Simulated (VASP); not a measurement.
# Compounds in the zincblende structure: stacking-fault energies

PBE, tilted supercell, VASP 6.6.1. Slip plane: (111); Slip vector: 1/6<112>. Cutoff, mesh and other numerical settings are chosen for each system.

| System |
|---|
| GaN |
| SiC |
| GaP |
| MgS |
| CdS |
| GaAs |
| InAs |

Order these by stable fault, the largest first.

## Answer

| System | Stable fault (mJ/m²) | Highest of the places run (mJ/m²) |
|---|---|---|
| GaAs | 54 | 1198 |
| GaP | 44 | 1346 |
| InAs | 34 | 956 |
| SiC | 7 | 2864 |
| CdS | -5 | 587 |
| MgS | -36 | 762 |
| GaN | -38 | 1649 |

Limits: the atoms relax along the third lattice vector alone, which leans a little with the slip; the slip tilts the cell and so moves its k mesh: energies under about 10 mJ/m² aren't resolved.

## Input for InAs

INCAR.step1:
```
PREC = Accurate
ENCUT = 360
EDIFF = 1E-7
ISMEAR = 0
SIGMA = 0.05
ALGO = Normal
LREAL = F
LASPH = T
NELM = 100
LWAVE = F
LCHARG = F
IBRION = 2
NSW = 30
ISIF = 3
EDIFFG = -0.005
KPAR = 4
```

INCAR.step2:
```
PREC = Accurate
ENCUT = 390
EDIFF = 1E-6
ISMEAR = 0
SIGMA = 0.05
ALGO = Normal
LREAL = F
LASPH = T
NELM = 100
LWAVE = F
LCHARG = F
KPAR = 4
NCORE = 1
```

INCAR.step3, as INCAR.step2 but for:
```
+ IBRION = 2
+ NSW = 20
+ EDIFFG = -0.02
```

KPOINTS.step1:
```
k-points
0
Gamma
  7 7 7
```

KPOINTS.step2:
```
Automatic mesh
0
Gamma
  7 7 1
  0 0 0
```

POSCAR.step1:
```
InAs
1.0
    0.0000000000      3.0180000000      3.0180000000
    3.0180000000      0.0000000000      3.0180000000
    3.0180000000      3.0180000000      0.0000000000
In As
1 1
Direct
    0.0000000000      0.0000000000      0.0000000000
    0.2500000000      0.2500000000      0.2500000000
```

POSCAR.step2:
```
InAs
1.0
    3.0895425045     -3.0895425045      0.0000000000
    0.0000000000      3.0895425045     -3.0895425045
   15.4477125223     15.4477125223     12.3581700179
In As
7 7
Direct
    0.5714285710      0.1428571430      0.0178592860
    0.8571428570      0.7142857140      0.1607164290
    0.1428571430      0.2857142860      0.3035735710
    0.4285714290      0.8571428570      0.4464307140
    0.7142857140      0.4285714290      0.5892878570
    0.0000000000      0.0000000000      0.7321450000
    0.2857142860      0.5714285710      0.8750021430
    0.5357142860      0.0714285710      0.1250021430
    0.8214285710      0.6428571430      0.2678592860
    0.1071428570      0.2142857140      0.4107164290
    0.3928571430      0.7857142860      0.5535735710
    0.6785714290      0.3571428570      0.6964307140
    0.9642857140      0.9285714290      0.8392878570
    0.2500000000      0.5000000000      0.9821450000
```

POSCAR.step3:
```
InAs
1.0
    3.0895425045     -3.0895425045      0.0000000000
    0.0000000000      3.0895425045     -3.0895425045
   14.9327887716     15.7051743977     12.6156318932
In As
7 7
Selective dynamics
Direct
    0.5744051190      0.1443454170      0.0178592860  F F T
    0.8839289290      0.7276787500      0.1607164290  F F T
    0.1934527380      0.3110120830      0.3035735710  F F T
    0.5029765480      0.8943454170      0.4464307140  F F T
    0.8125003570      0.4776787500      0.5892878570  F F T
    0.1220241670      0.0610120830      0.7321450000  F F T
    0.4315479760      0.6443454170      0.8750021430  F F T
    0.5565479760      0.0818454170      0.1250021430  F F T
    0.8660717860      0.6651787500      0.2678592860  F F T
    0.1755955950      0.2485120830      0.4107164290  F F T
    0.4851194050      0.8318454170      0.5535735710  F F T
    0.7946432140      0.4151787500      0.6964307140  F F T
    0.1041670240      0.9985120830      0.8392878570  F F T
    0.4136908330      0.5818454170      0.9821450000  F F T
```

POSCAR.step4:
```
InAs
1.0
    3.0895425045     -3.0895425045      0.0000000000
    0.0000000000      3.0895425045     -3.0895425045
   14.4178650209     15.9626362731     12.8730937686
In As
7 7
Selective dynamics
Direct
    0.5773816670      0.1458336900      0.0178592860  F F T
    0.9107150000      0.7410717860      0.1607164290  F F T
    0.2440483330      0.3363098810      0.3035735710  F F T
    0.5773816670      0.9315479760      0.4464307140  F F T
    0.9107150000      0.5267860710      0.5892878570  F F T
    0.2440483330      0.1220241670      0.7321450000  F F T
    0.5773816670      0.7172622620      0.8750021430  F F T
    0.5773816670      0.0922622620      0.1250021430  F F T
    0.9107150000      0.6875003570      0.2678592860  F F T
    0.2440483330      0.2827384520      0.4107164290  F F T
    0.5773816670      0.8779765480      0.5535735710  F F T
    0.9107150000      0.4732146430      0.6964307140  F F T
    0.2440483330      0.0684527380      0.8392878570  F F T
    0.5773816670      0.6636908330      0.9821450000  F F T
```

POSCAR.step5:
```
InAs
1.0
    3.0895425045     -3.0895425045      0.0000000000
    0.0000000000      3.0895425045     -3.0895425045
   13.9029412701     16.2200981485     13.1305556440
In As
7 7
Selective dynamics
Direct
    0.5803582140      0.1473219640      0.0178592860  F F T
    0.9375010710      0.7544648210      0.1607164290  F F T
    0.2946439290      0.3616076790      0.3035735710  F F T
    0.6517867860      0.9687505360      0.4464307140  F F T
    0.0089296430      0.5758933930      0.5892878570  F F T
    0.3660725000      0.1830362500      0.7321450000  F F T
    0.7232153570      0.7901791070      0.8750021430  F F T
    0.5982153570      0.1026791070      0.1250021430  F F T
    0.9553582140      0.7098219640      0.2678592860  F F T
    0.3125010710      0.3169648210      0.4107164290  F F T
    0.6696439290      0.9241076790      0.5535735710  F F T
    0.0267867860      0.5312505360      0.6964307140  F F T
    0.3839296430      0.1383933930      0.8392878570  F F T
    0.7410725000      0.7455362500      0.9821450000  F F T
```

POSCAR.step6:
```
InAs
1.0
    3.0895425045     -3.0895425045      0.0000000000
    0.0000000000      3.0895425045     -3.0895425045
   13.3880175194     16.4775600238     13.3880175194
In As
7 7
Selective dynamics
Direct
    0.5833347620      0.1488102380      0.0178592860  F F T
    0.9642871430      0.7678578570      0.1607164290  F F T
    0.3452395240      0.3869054760      0.3035735710  F F T
    0.7261919050      0.0059530950      0.4464307140  F F T
    0.1071442860      0.6250007140      0.5892878570  F F T
    0.4880966670      0.2440483330      0.7321450000  F F T
    0.8690490480      0.8630959520      0.8750021430  F F T
    0.6190490480      0.1130959520      0.1250021430  F F T
    0.0000014290      0.7321435710      0.2678592860  F F T
    0.3809538100      0.3511911900      0.4107164290  F F T
    0.7619061900      0.9702388100      0.5535735710  F F T
    0.1428585710      0.5892864290      0.6964307140  F F T
    0.5238109520      0.2083340480      0.8392878570  F F T
    0.9047633330      0.8273816670      0.9821450000  F F T
```

Commands (each step's output is kept before the next begins):
```
cat potpaw_PBE.64/In_d/POTCAR potpaw_PBE.64/As/POTCAR > POTCAR
cp INCAR.step1 INCAR
cp KPOINTS.step1 KPOINTS
cp POSCAR.step1 POSCAR
mpirun -np 4 vasp_std > vasp.out
rm WAVECAR CHG
cp INCAR.step2 INCAR
cp KPOINTS.step2 KPOINTS
cp POSCAR.step2 POSCAR
mpirun -np 4 vasp_std > vasp.out
rm WAVECAR CHG
cp INCAR.step3 INCAR
cp POSCAR.step3 POSCAR
mpirun -np 4 vasp_std > vasp.out
rm WAVECAR CHG
cp POSCAR.step4 POSCAR
mpirun -np 4 vasp_std > vasp.out
rm WAVECAR CHG
cp POSCAR.step5 POSCAR
mpirun -np 4 vasp_std > vasp.out
rm WAVECAR CHG
cp POSCAR.step6 POSCAR
mpirun -np 4 vasp_std > vasp.out
```

Time and hardware: 7 timed runs behind this (inputs of 12 to 16 atoms) needed 20 min to 1.7 h of wall time each (median 39 min), on 4 to 8 MPI ranks of various Intel Xeon processors. The hosts were shared with other jobs.
